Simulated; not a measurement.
# EuFe2As2 (Fmmm): single point with PBE

Aim: the single point of EuFe2As2 with PBE.

Everything below comes from runs of the program. Logs are shortened: lines on timing, memory, paths and dates and some standing lists are left out, and cuts for length are marked.

## 1. The crystal as given

Symmetry: Fmmm, No. 69, orthorhombic system. Conventional cell: a = 5.498 Å, b = 5.555 Å, c = 12.059 Å, α = 90.00°, β = 90.00°, γ = 90.00°. Around Eu (site symmetry mmm) lie 8 As at 3.21 to 3.23 Å and 8 Fe at 3.59 Å. Around As (site symmetry mm2) lie 4 Fe at 2.38 Å. Fe (site symmetry 222) is surrounded by 4 As at 2.38 Å.

## 2. Single point, PBE, collinear spin, ferromagnetic start

The input, input.yaml:

```yaml
crystal:
  lattice:
    - [0.0, 2.7773, 6.0295]
    - [2.74915, 0.0, 6.0295]
    - [2.74915, 2.7773, 0.0]
  atoms:
    - { symbol: Eu, position: [0.0, 0.0, 0.0], spin: 8.5 }
    - { symbol: As, position: [0.6368, 0.6368, 0.3632] }
    - { symbol: As, position: [0.3632, 0.3632, 0.6368] }
    - { symbol: Fe, position: [0.25, 0.25, 0.25], spin: 4.5 }
    - { symbol: Fe, position: [0.75, 0.75, 0.75], spin: 4.5 }
hamiltonian:
  xc: pbe
  pseudopotentials: { kind: paw }
magnetization:
  spin_polarized: true
kpoints:
  mp_grid: { grid: [7, 7, 7] }
scf:
  occupations: { method: fermi_dirac, width: 0.05 }
output:
  forces: true
  stress: true
  eigenvalues: true
  write_density: true
  write_potential: true
  elf: true
  volumetric_format: npy
```

Potentials or basis: built-in PAW.

On the command line:

```console
> dft run input.yaml --threads 2 --pin off --max-ram 5120MiB --backend cpu --events-out ev --progress --plain --runs-dir out
```

The program printed:

```text
Warning: where an SCF of this run starts from atoms to list the orders of its open shells, Eu (site 0, from 0) starts with 6.32 μB on its 4f shell and 0.68 μB on its 5d shell, in the place of the 8.50 μB that the deck gives it: its open shells can hold no more by Hund's first rule. To start from spheres of the given moment, type scf.initial_density.shell_occupations: []
Warning: where an SCF of this run starts from atoms to list the orders of its open shells, Fe (sites 3, 4, from 0) starts with 4.00 μB on its 3d shell, in the place of the 4.50 μB that the deck gives it: its open shells can hold no more by Hund's first rule. To start from spheres of the given moment, type scf.initial_density.shell_occupations: []
Warning: RAYON_NUM_THREADS=2 ignored (pool sized by the plan → 2); use --threads N
Engine: dft, aarch64-unknown-linux-gnu
Pseudopotentials: kind: paw
Pseudopotential: Eu, paw, valence charge 17, recommended cutoff 420 eV (normal), Eu.paw
Pseudopotential: As, paw, valence charge 15, recommended cutoff 420 eV (normal), As.paw
Pseudopotential: Fe, paw, valence charge 16, recommended cutoff 420 eV (normal), Fe.paw
Functional definition: PBE
  parameter kappa = 0.804
  parameter beta = 0.06672455060314922
  exchange = pbe_x(kappa = kappa, mu = beta*pi^2/3)
  correlation = pbe_c(beta = beta)
Crystal: 5 atoms, lattice volume = 92.073 Å³
Basis set: ecut = 420 eV, 1805 PW (Γ), exchange–correlation on 90×90×54 points (8 copies of the dense FFT grid, shifted against one another)
Bands: 58, of which v1, the nominal top of the filled ones, is band 40 counted from 1 (39 counted from 0)
Symmetry: 8 space group operations
Space group: Fmmm (ITA 69), of the structure as read, at distance tolerance 4.5e-5 Å
Magnetic group: BNS 69.521 (UNI 619), of the structure as read, at distance tolerance 4.5e-5 Å
k-points: 64 of 343
Non-local potential: Eu, projectors of the file, l = 0: 3, l = 1: 2, l = 2: 2, l = 3: 3
Non-local potential: As, projectors of the file, l = 0: 2, l = 1: 2, l = 2: 3, l = 3: 1
Non-local potential: Fe, projectors of the file, l = 0: 3, l = 1: 2, l = 2: 3, l = 3: 1
PAW form: soft (Blöchl's): semilocal exchange-correlation on the pseudo side does not see the compensation charge
PAW one-centre angular grid: Eu, 590 points (default); XC on 64 Gauss nodes
PAW one-centre angular grid: As, 590 points (default); XC on 64 Gauss nodes
PAW one-centre angular grid: Fe, 590 points (default); XC on 64 Gauss nodes
Initial density: superposition of atomic densities (chi_scale 0.1, normalization cell)
Starting moments: Σ|m| = 17.5 μB on 3 of 5 sites
Initial wavefunctions: pseudopotential atomic-orbital guess
Functional: x = pbe(κ = 0.804, μ = 0.2195149727645171), c = pbe(β = 0.06672455060314922)
iter 1 solved again at ethr=1.44e-3 eV; its pass at ethr=3.10e-3 eV (dr2=1.14e0 eV) is discarded
SCF iter   1: F=—  HF=-27440.791743 eV  |F-HF|=—  |Δ(HF+E_count)|=         —  Δρ=7.87e-2 (↑7.87e-2 ↓5.61e-2)  dr2=1.15e0  dr2_m=3.63e0  M=11.890 μB ∫|m|=12.193 μB  β_m=0.30  ethr=1.44e-3  ⟨swp⟩=1.0  Hψ=34536  notcnv=0
Mixer restart at iter 1: flushing history
preconditioner: auto → Kerker (q_TF=auto, 2.660 Å⁻¹)  [metal: Δε(μ)=0.011 eV  Ē_g=10.152 eV  σ=0.050 eV  W_gap=0.06  n_scr=32 (ndim 8)  ℏωp=24.8 eV  f_vac=0.000  D(μ)=7.36/eV (n_scr^D=78)]
spin=Collinear: Kerker preconditioning applied to the charge; magnetization (m = ρ↑ − ρ↓) channel mixes plain (no charge-response kernel on spin).
SCF iter   2: F=—  HF=-27440.867312 eV  |F-HF|=—  |Δ(HF+E_count)|=   7.56e-2  Δρ=5.30e-2 (↑5.09e-2 ↓5.30e-2)  dr2=9.67e-1  dr2_m=2.18e0  M=11.661 μB ∫|m|=11.982 μB  β_m=0.65  ethr=1.44e-3  ⟨swp⟩=2.5  Hψ=10535  notcnv=0
SCF iter   3: F=—  HF=-27442.526061 eV  |F-HF|=—  |Δ(HF+E_count)|=    1.66e0  Δρ=4.22e-2 (↑4.22e-2 ↓2.60e-2)  dr2=6.69e-1  dr2_m=9.01e-1  M=10.761 μB ∫|m|=11.189 μB  β_m=0.82  ethr=1.22e-3  ⟨swp⟩=3.0  Hψ=16634  notcnv=0  defer=641
SCF iter   4: F=—  HF=-27442.461123 eV  |F-HF|=—  |Δ(HF+E_count)|=         —  Δρ=4.59e-2 (↑3.24e-2 ↓4.59e-2)  dr2=5.59e-1  dr2_m=1.23e0  M=8.750 μB ∫|m|=9.291 μB  β_m=0.82  ethr=8.46e-4  ⟨swp⟩=3.0  Hψ=14922  notcnv=0  defer=645
Mixer restart at iter 4: flushing history
SCF iter   5: F=—  HF=-27442.449356 eV  |F-HF|=—  |Δ(HF+E_count)|=   1.18e-2  Δρ=3.73e-2 (↑3.73e-2 ↓6.06e-3)  dr2=8.54e-1  dr2_m=3.07e-1  M=8.568 μB ∫|m|=8.991 μB  β_m=0.91  ethr=7.07e-4  ⟨swp⟩=3.0  Hψ=15255  notcnv=0  defer=634
SCF iter   6: F=—  HF=-27442.795228 eV  |F-HF|=—  |Δ(HF+E_count)|=   3.46e-1  Δρ=3.04e-2 (↑1.54e-2 ↓3.04e-2)  dr2=1.30e0  dr2_m=5.63e-2  M=8.340 μB ∫|m|=8.736 μB  β_m=0.76  ethr=7.07e-4  ⟨swp⟩=3.3  Hψ=16862  notcnv=0  defer=641
SCF iter   7: F=—  HF=-27442.474746 eV  |F-HF|=—  |Δ(HF+E_count)|=   3.20e-1  Δρ=5.30e-3 (↑2.16e-3 ↓5.30e-3)  dr2=3.43e-2  dr2_m=8.98e-3  M=8.431 μB ∫|m|=8.763 μB  β_m=0.76  ethr=7.07e-4  ⟨swp⟩=3.0  Hψ=16498  notcnv=0  defer=643
[... 29 lines left out ...]
Initial wavefunctions: those read from a saved state, or passed on in memory by an earlier step or the calling program
iter 1 solved again at ethr=3.24e-11 eV; its pass at ethr=1.27e-6 eV (dr2=2.56e-8 eV) is discarded
SCF iter   1: F=—  HF=-27442.474032 eV  |F-HF|=—  |Δ(HF+E_count)|=         —  Δρ=3.00e-6 (↑2.14e-6 ↓3.00e-6)  dr2=2.56e-8  dr2_m=8.84e-10  M=8.410 μB ∫|m|=8.746 μB  ethr=3.24e-11  ⟨swp⟩=1.0  Hψ=31839  notcnv=0
preconditioner: auto → Kerker (q_TF=auto, 2.660 Å⁻¹)  [metal: Δε(μ)=0.003 eV  Ē_g=9.901 eV  σ=0.050 eV  W_gap=0.02  n_scr=32 (ndim 8)  ℏωp=24.8 eV  f_vac=0.000  D(μ)=5.74/eV (n_scr^D=54)]
spin=Collinear: Kerker preconditioning applied to the charge; magnetization (m = ρ↑ − ρ↓) channel mixes plain (no charge-response kernel on spin).
SCF iter   2: F=—  HF=-27442.474315 eV  |F-HF|=—  |Δ(HF+E_count)|=   2.82e-4  Δρ=4.17e-4 (↑4.17e-4 ↓2.40e-4)  dr2=4.16e-5  dr2_m=8.83e-5  M=8.405 μB ∫|m|=8.744 μB  ethr=1.27e-6  ⟨swp⟩=1.0  Hψ=24827  notcnv=0
SCF iter   3: F=—  HF=-27442.523205 eV  |F-HF|=—  |Δ(HF+E_count)|=   4.89e-2  Δρ=4.43e-4 (↑4.43e-4 ↓3.68e-4)  dr2=3.80e-4  dr2_m=5.90e-5  M=7.062 μB ∫|m|=10.641 μB  ethr=2.66e-7  ⟨swp⟩=2.0  Hψ=29519  notcnv=0
SCF iter   4: F=—  HF=-27442.523281 eV  |F-HF|=—  |Δ(HF+E_count)|=   7.64e-5  Δρ=3.83e-4 (↑1.97e-4 ↓3.83e-4)  dr2=3.62e-4  dr2_m=1.97e-5  M=7.039 μB ∫|m|=10.663 μB  ethr=9.37e-7  ⟨swp⟩=1.5  Hψ=20492  notcnv=0
SCF iter   5: F=—  HF=-27442.523269 eV  |F-HF|=—  |Δ(HF+E_count)|=   1.19e-5  Δρ=5.64e-5 (↑5.64e-5 ↓1.28e-5)  dr2=3.48e-6  dr2_m=7.15e-7  M=7.024 μB ∫|m|=10.664 μB  ethr=5.66e-7  ⟨swp⟩=1.0  Hψ=15360  notcnv=0
SCF iter   6: F=—  HF=-27442.523269 eV  |F-HF|=—  |Δ(HF+E_count)|=   2.33e-7  Δρ=3.65e-6 (↑3.65e-6 ↓2.90e-6)  dr2=3.65e-8  dr2_m=5.06e-9  M=7.023 μB ∫|m|=10.664 μB  ethr=1.27e-10  ⟨swp⟩=2.6  Hψ=20745  notcnv=0
SCF iter   7: F=-27442.523269 eV  HF=-27442.523269 eV  |F-HF|=2.10e-9  |Δ(HF+E_count)|=   2.62e-9  Δρ=1.21e-6 (↑1.21e-6 ↓5.01e-7)  dr2=1.85e-9  dr2_m=2.79e-10  M=7.022 μB ∫|m|=10.664 μB  ethr=6.53e-11  ⟨swp⟩=1.2  Hψ=15385  notcnv=0
SCF iter   8: F=-27442.523269 eV  HF=-27442.523269 eV  |F-HF|=2.27e-9  |Δ(HF+E_count)|=  2.91e-11  Δρ=1.25e-6 (↑1.25e-6 ↓5.38e-7)  dr2=1.96e-9  dr2_m=2.89e-10  M=7.022 μB ∫|m|=10.664 μB  ethr=2.34e-12  ⟨swp⟩=2.0  Hψ=21874  notcnv=0
SCF 2 converged in 8 iterations: F = -27442.523269 eV  dr2 = 1.96e-9
iter 1 solved again at ethr=2.42e-12 eV; its pass at ethr=3.10e-3 eV (dr2=1.91e-9 eV) is discarded
SCF iter   1: F=—  HF=-27442.523269 eV  |F-HF|=—  |Δ(HF+E_count)|=         —  Δρ=1.25e-6 (↑1.25e-6 ↓5.37e-7)  dr2=1.96e-9  dr2_m=2.89e-10  M=7.022 μB ∫|m|=10.664 μB  β_m=0.30  ethr=2.42e-12  ⟨swp⟩=2.1  Hψ=30870  notcnv=0
preconditioner: auto → Kerker (q_TF=auto, 2.660 Å⁻¹)  [metal: Δε(μ)=0.012 eV  Ē_g=9.963 eV  σ=0.050 eV  W_gap=0.06  n_scr=32 (ndim 8)  ℏωp=24.8 eV  f_vac=0.000  D(μ)=6.09/eV (n_scr^D=62)]
spin=Collinear: Kerker preconditioning applied to the charge; magnetization (m = ρ↑ − ρ↓) channel mixes plain (no charge-response kernel on spin).
SCF iter   2: F=-27442.523269 eV  HF=-27442.523269 eV  |F-HF|=1.32e-8  |Δ(HF+E_count)|=  3.53e-10  Δρ=2.30e-6 (↑2.30e-6 ↓1.83e-6)  dr2=1.30e-8  dr2_m=1.45e-9  M=7.022 μB ∫|m|=10.664 μB  ethr=2.42e-12  ⟨swp⟩=9.3  Hψ=38141  notcnv=0
SCF 3 converged in 2 iterations: F = -27442.523269 eV  dr2 = 1.30e-8
SCF converged after 2 iterations
Magnetization: 7.0224 μB (43.0112 up, 35.9888 down)
Absolute magnetization: 10.6654 μB (∫|ρ↑−ρ↓|, with the PAW one-centre terms)
Spin contamination: 1.3123 ħ² per cell (⟨S²⟩ above its minimum at these occupations)
Per-site moments (μB) at R_I (Å): [(6.7746693918273735, 1.3225267731797106), (-0.02110198962488768, 0.9832087315305945), (-0.021101989624887126, 0.9832087315305945), (-1.615761282570088, 0.9832087315305945), (1.666156906448618, 0.9832087315305945)]
Free energy (F): -27442.523269 eV
Harris-Foulkes:  -27442.523269 eV  (|F-HF|=1.32e-8)
Internal energy: -27442.472325 eV  (E = F + TS)
E sigma→0 (E₀):  -27442.497797 eV
Entropy (-TS):   -0.050944 eV (-10.189 meV/atom)
Fermi energy:    14.040332 eV
--- Per-component energies (eV) ---
  E_band       = -885.187446
  E_kinetic    = 1266.424848
  E_local      = -10733.697629  (includes V_loc(G=0)·N_el)
  E_nonlocal   = -432.135479
  E_hartree    = 5020.200752
  E_xc         = -574.029061
  E_vxc        = -668.583114  (∫ρ·V_xc dr)
  E_paw        = -12791.559993  (= ΣΔE_a)
  E_vpaw       = -357.595289  (= ΣTr[D̂ρ^β])
  E_aug_tail   = 0.001745  (compensation charges beyond the density's cutoff)
  E_ewald      = -9197.677509
  E_smearing   = -0.050944  (= −TS)
  E_closure    = -0.000000  (closes the sum)
  Σ components = -27442.523269   (vs F -27442.523269, Δ=0.00e0)
--- Forces (eV/Å), atoms counted from 1 ---
  atom   1  Eu     0.00000000     0.00000000     0.00000000
  atom   2  As     0.00000000     0.00000000     0.58671056
  atom   3  As     0.00000000     0.00000000    -0.58671056
  atom   4  Fe     0.00000000     0.00000000     0.00000000
  atom   5  Fe     0.00000000     0.00000000     0.00000000
  max |Σ_I F_I| component: 0.00e0 eV/Å
--- Stress (GPa, compression-positive) ---
       -1.410736       0.000000       0.000000
        0.000000      -2.501378       0.000000
        0.000000       0.000000      -4.521328
  P = ⅓ Tr σ = -2.8111 GPa (-28.111 kbar)
--- Band table (eV; the first three rows and the last of 128) ---
  k-point 0 ↑: bands = ["-73.6498", "-71.7561", "-39.7809", "-39.7805", "-39.6328", "-37.8946", "-37.8927", "-37.8495", "-27.3944", "-21.4892", "-21.4892", "-21.4811", "-21.4805", "-21.4804", "-21.4765", "-21.4693", "-21.4659", "-21.4617", "-21.4607", "-6.1397", "-6.0931", "-6.0873", "1.4163", "3.2524", "8.1173", "10.3663", "10.4707", "10.4954", "11.4236", "11.4536", "11.4695", "12.3278", "13.3269", "13.4786", "13.4893", "13.5740", "13.6246", "13.6317", "13.6367", "13.7333", "13.8179", "13.8180", "13.9150", "13.9225", "14.7741", "16.1583", "16.3007", "16.3207", "16.9460", "17.8337", "17.9722", "18.7677", "18.7688", "18.7779", "19.1662", "22.1564", "22.8562", "23.0216"]
  k-point 1 ↑: bands = ["-73.6498", "-71.7561", "-39.7810", "-39.7804", "-39.6328", "-37.8949", "-37.8930", "-37.8495", "-27.3922", "-21.4894", "-21.4892", "-21.4811", "-21.4805", "-21.4805", "-21.4764", "-21.4690", "-21.4658", "-21.4618", "-21.4608", "-6.1479", "-6.1311", "-6.0846", "1.5883", "3.2161", "8.3606", "10.1382", "10.4250", "10.4898", "11.0467", "11.2835", "11.6772", "12.3706", "13.2058", "13.3889", "13.4705", "13.5454", "13.5753", "13.6103", "13.6348", "13.6425", "13.7630", "13.8021", "13.9289", "14.0816", "14.8134", "15.7465", "15.8305", "16.6807", "17.1750", "17.7811", "18.3375", "18.4454", "18.8092", "19.5472", "20.2972", "21.6700", "22.1886", "22.3357"]
  k-point 2 ↑: bands = ["-73.6497", "-71.7561", "-39.7811", "-39.7801", "-39.6327", "-37.8957", "-37.8937", "-37.8494", "-27.3874", "-21.4900", "-21.4892", "-21.4813", "-21.4805", "-21.4804", "-21.4762", "-21.4682", "-21.4656", "-21.4618", "-21.4611", "-6.2732", "-6.1113", "-6.0725", "2.0299", "3.1176", "8.8903", "9.3601", "10.2082", "10.5355", "10.8108", "11.1346", "11.9869", "12.3413", "12.8388", "13.2724", "13.2950", "13.5223", "13.5685", "13.6025", "13.6390", "13.6432", "13.6907", "13.6936", "13.8928", "14.1234", "14.9140", "15.4078", "15.9745", "16.4286", "17.2680", "17.5991", "18.3065", "18.5777", "18.8499", "20.6434", "21.1477", "21.4794", "22.1988", "22.4701"]
  k-point 63 ↓: bands = ["-73.5898", "-71.7540", "-39.6870", "-39.6753", "-39.6562", "-37.8962", "-37.8949", "-37.8413", "-24.3356", "-21.4937", "-21.4935", "-21.4871", "-21.4868", "-21.4861", "-21.4814", "-21.4735", "-21.4730", "-21.4661", "-21.4654", "-3.9097", "-3.8586", "-3.7712", "2.1547", "2.5535", "9.2105", "9.9759", "10.5309", "10.5608", "11.0393", "11.3185", "11.6877", "12.6403", "12.9411", "13.5976", "13.8524", "14.1939", "14.3366", "14.8409", "15.7296", "15.9009", "16.3764", "17.5179", "17.8383", "17.8799", "17.9504", "18.2156", "18.3945", "18.4134", "18.4469", "18.5859", "18.6520", "18.9326", "19.6079", "20.7367", "21.0490", "21.2181", "21.8309", "22.3827"]
```

Wall time 5.3 min (2 threads of Arm Neoverse V2, shared host); peak memory 2.3 GiB.

What came out:

* Free energy: -27442.5233 eV
* Pressure: -2.8 GPa
* Largest force: 0.587 eV/Å
* Band gap on the k mesh: none (metal or under the smearing width)
* Net moment: 7.02 μB per cell
* Absolute moment: 10.67 μB per cell
* Site moments: Eu +6.77; As -0.02; Fe -1.62, +1.67 μB

Forces in eV/Å, atoms in the order of the input:
```
Eu   0.000  0.000  0.000
As   0.000  0.000  0.587
As   0.000  0.000 -0.587
Fe   0.000  0.000  0.000
Fe   0.000  0.000  0.000
```

Caveat: spin-orbit coupling is left out, which moves the levels of the heavy elements; without U or exact exchange the f levels are misplaced, which can close gaps and shift moments and volumes; only a ferromagnetic start was run, and an antiferromagnetic order may lie lower in energy; the starting moments weren't kept. The state reached can hang on the start; a lower one may exist.
